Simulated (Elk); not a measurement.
**Zn: computed DOS**

```yaml
crystal:
  lattice:
    - [0.00000, 1.96478, 1.96478]
    - [1.96478, 0.00000, 1.96478]
    - [1.96478, 1.96478, 0.00000]
  atoms:
    - { symbol: Zn, position: [0.00000, 0.00000, 0.00000] }
```

Structure from Materials Project entry mp-2646972 (possibly hypothetical), not relaxed further.

Computed with Elk 11.2.3 with local patches, DFT, PBE, all-electron APW+lo, Dirac cores, scalar-relativistic bands.

Numerical set-up: a Γ-centred 14×14×14 k mesh, Fermi–Dirac smearing of 0.0544 eV, R·Kmax = 8 on the mean sphere radius, lmax = 10, no spin polarisation; no run of a second program bears this one out, and levels, gaps and moments can depend on Elk's basis and start.

**Question.** Where is the centre of the filled Zn d states between -15 eV and the top of the filled states?

**Answer.** -7.31 eV from the Fermi level.

**Question.** Tabulate the density of states.

**Answer.** States per eV and cell, averaged over 0.4 eV, from -10.5 to 6.6 eV, with energies (bin centres) from the Fermi level; empty bins are left out. The partial columns, the largest 3 alone, are parts inside the muffin-tin spheres by angular momentum, or the part between the spheres (interstitial), summed over atoms of an element.
```json
{"E (eV)": "-10.4", "total": "0.01", "Zn d": "0.00", "interstitial": "0.00", "Zn p": "0.00"}
{"E (eV)": "-10.1", "total": "0.04", "Zn d": "0.00", "interstitial": "0.02", "Zn p": "0.00"}
{"E (eV)": "-9.7", "total": "0.08", "Zn d": "0.00", "interstitial": "0.03", "Zn p": "0.00"}
{"E (eV)": "-9.3", "total": "0.12", "Zn d": "0.01", "interstitial": "0.05", "Zn p": "0.01"}
{"E (eV)": "-8.9", "total": "0.17", "Zn d": "0.02", "interstitial": "0.06", "Zn p": "0.01"}
{"E (eV)": "-8.5", "total": "0.54", "Zn d": "0.29", "interstitial": "0.11", "Zn p": "0.02"}
{"E (eV)": "-8.1", "total": "3.53", "Zn d": "3.01", "interstitial": "0.31", "Zn p": "0.04"}
{"E (eV)": "-7.7", "total": "6.34", "Zn d": "5.88", "interstitial": "0.32", "Zn p": "0.06"}
{"E (eV)": "-7.4", "total": "8.01", "Zn d": "7.67", "interstitial": "0.24", "Zn p": "0.06"}
{"E (eV)": "-7.0", "total": "6.50", "Zn d": "6.33", "interstitial": "0.11", "Zn p": "0.03"}
{"E (eV)": "-6.6", "total": "1.46", "Zn d": "1.36", "interstitial": "0.05", "Zn p": "0.02"}
{"E (eV)": "-6.2", "total": "0.23", "Zn d": "0.11", "interstitial": "0.05", "Zn p": "0.02"}
{"E (eV)": "-5.8", "total": "0.22", "Zn d": "0.08", "interstitial": "0.06", "Zn p": "0.03"}
{"E (eV)": "-5.4", "total": "0.22", "Zn d": "0.07", "interstitial": "0.07", "Zn p": "0.03"}
{"E (eV)": "-5.0", "total": "0.22", "Zn d": "0.06", "interstitial": "0.07", "Zn p": "0.04"}
{"E (eV)": "-4.7", "total": "0.23", "Zn d": "0.05", "interstitial": "0.08", "Zn p": "0.04"}
{"E (eV)": "-4.3", "total": "0.24", "Zn d": "0.04", "interstitial": "0.08", "Zn p": "0.05"}
{"E (eV)": "-3.9", "total": "0.25", "Zn d": "0.04", "interstitial": "0.09", "Zn p": "0.05"}
{"E (eV)": "-3.5", "total": "0.26", "Zn d": "0.04", "interstitial": "0.10", "Zn p": "0.06"}
{"E (eV)": "-3.1", "total": "0.28", "Zn d": "0.04", "interstitial": "0.11", "Zn p": "0.08"}
{"E (eV)": "-2.7", "total": "0.29", "Zn d": "0.04", "interstitial": "0.11", "Zn p": "0.08"}
{"E (eV)": "-2.3", "total": "0.28", "Zn d": "0.03", "interstitial": "0.11", "Zn p": "0.08"}
{"E (eV)": "-2.0", "total": "0.26", "Zn d": "0.03", "interstitial": "0.10", "Zn p": "0.08"}
{"E (eV)": "-1.6", "total": "0.25", "Zn d": "0.03", "interstitial": "0.10", "Zn p": "0.08"}
{"E (eV)": "-1.2", "total": "0.27", "Zn d": "0.03", "interstitial": "0.10", "Zn p": "0.09"}
{"E (eV)": "-0.8", "total": "0.29", "Zn d": "0.03", "interstitial": "0.11", "Zn p": "0.09"}
{"E (eV)": "-0.4", "total": "0.31", "Zn d": "0.04", "interstitial": "0.11", "Zn p": "0.09"}
{"E (eV)": "0.0", "total": "0.31", "Zn d": "0.04", "interstitial": "0.11", "Zn p": "0.08"}
{"E (eV)": "0.4", "total": "0.29", "Zn d": "0.03", "interstitial": "0.10", "Zn p": "0.08"}
{"E (eV)": "0.7", "total": "0.27", "Zn d": "0.03", "interstitial": "0.09", "Zn p": "0.07"}
{"E (eV)": "1.1", "total": "0.28", "Zn d": "0.03", "interstitial": "0.10", "Zn p": "0.08"}
{"E (eV)": "1.5", "total": "0.30", "Zn d": "0.03", "interstitial": "0.11", "Zn p": "0.09"}
{"E (eV)": "1.9", "total": "0.31", "Zn d": "0.04", "interstitial": "0.11", "Zn p": "0.09"}
{"E (eV)": "2.3", "total": "0.35", "Zn d": "0.04", "interstitial": "0.13", "Zn p": "0.09"}
{"E (eV)": "2.7", "total": "0.37", "Zn d": "0.04", "interstitial": "0.13", "Zn p": "0.09"}
{"E (eV)": "3.1", "total": "0.32", "Zn d": "0.04", "interstitial": "0.11", "Zn p": "0.09"}
{"E (eV)": "3.4", "total": "0.34", "Zn d": "0.04", "interstitial": "0.13", "Zn p": "0.10"}
{"E (eV)": "3.8", "total": "0.38", "Zn d": "0.05", "interstitial": "0.14", "Zn p": "0.11"}
{"E (eV)": "4.2", "total": "0.37", "Zn d": "0.04", "interstitial": "0.14", "Zn p": "0.11"}
{"E (eV)": "4.6", "total": "0.37", "Zn d": "0.04", "interstitial": "0.14", "Zn p": "0.11"}
{"E (eV)": "5.0", "total": "0.39", "Zn d": "0.05", "interstitial": "0.15", "Zn p": "0.12"}
{"E (eV)": "5.4", "total": "0.40", "Zn d": "0.05", "interstitial": "0.15", "Zn p": "0.13"}
{"E (eV)": "5.8", "total": "0.41", "Zn d": "0.05", "interstitial": "0.15", "Zn p": "0.13"}
{"E (eV)": "6.1", "total": "0.42", "Zn d": "0.05", "interstitial": "0.16", "Zn p": "0.14"}
{"E (eV)": "6.5", "total": "0.42", "Zn d": "0.05", "interstitial": "0.16", "Zn p": "0.14"}
```

The Elk run behind this took 36 s of wall time on one thread of Arm Neoverse N1. Command: `OMP_NUM_THREADS=1 elk`. The host was shared with other jobs, which can slow a run.
